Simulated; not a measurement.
Runs of the program on LaMg. The structure is cubic, space group Pm-3m (No. 221). The conventional cell has a = 3.965 Å, b = 3.965 Å, c = 3.965 Å, α = 90.00°, β = 90.00°, γ = 90.00°. Around La (site symmetry m-3m) lie 8 Mg at 3.43 Å. Mg (site symmetry m-3m) has 8 La at 3.43 Å as nearest neighbours.

| task | level | spin | cell | points for each segment of the path | gap on the mesh (eV) | pressure (GPa) | relaxed volume (Å³/atom) |
| --- | --- | --- | --- | --- | --- | --- | --- |
| relaxation of cell and atoms | PBEsol+D4 | off | relaxed | - | none | 0.0 | (a) |
| band structure | PBEsol | off | as given | 14 | none | (b) | - |
| band structure | PBEsol | SOC, no magnetisation | as given | 14 | none | -1.3 | - |
| relaxation of cell and atoms | PBEsol | off | relaxed | - | none | 0.0 | 30.04 |
| relaxation of cell and atoms | PBEsol+D3(BJ) | off | relaxed | - | none | 0.0 | 28.30 |
| relaxation of cell and atoms | PBEsol+D3(BJ)-ATM | off | relaxed | - | none | 0.0 | 28.47 |

Alike in all rows: potentials or basis built-in PAW; k mesh 7 × 7 × 7; cutoff (eV) 420; smearing fermi-dirac 0.05 eV.

Question: Estimate the missing entries.

Answer: (a) 29.44; (b) -1.2.

Caveats: the PAW data sets come from PBE, with cores solved anew for the run's functional, which leaves a small shift of forces and pressure; the plane-wave basis is chosen anew once the cell has moved, so the energies of steps on either side of that aren't comparable (some runs); pairwise dispersion overbinds metals, which lowers pressure and volume (some runs); spin-orbit coupling is left out, which moves the levels of the heavy elements (some runs).

A k mesh can miss the band edges, and rows without SOC leave out spin-orbit coupling on La.

A gap of «none» marks a metal or a gap under the smearing width.

Cost: 6 timed runs behind this (inputs of 2 atoms) took 2.8 to 18 s of wall time each (median 4.6 s), on 2 threads of Arm Neoverse V1. For example: PBEsol band structure, 2.8 s; PBEsol cell relaxation, 3.9 s; PBEsol+D4 cell relaxation, 4.4 s; PBEsol+D3(BJ) cell relaxation, 5.2 s; PBEsol band structure with spin-orbit coupling, 18 s. The times give a sense of scale, and aren't a controlled comparison. The hosts were shared, so the times are rough. The program was a development build.
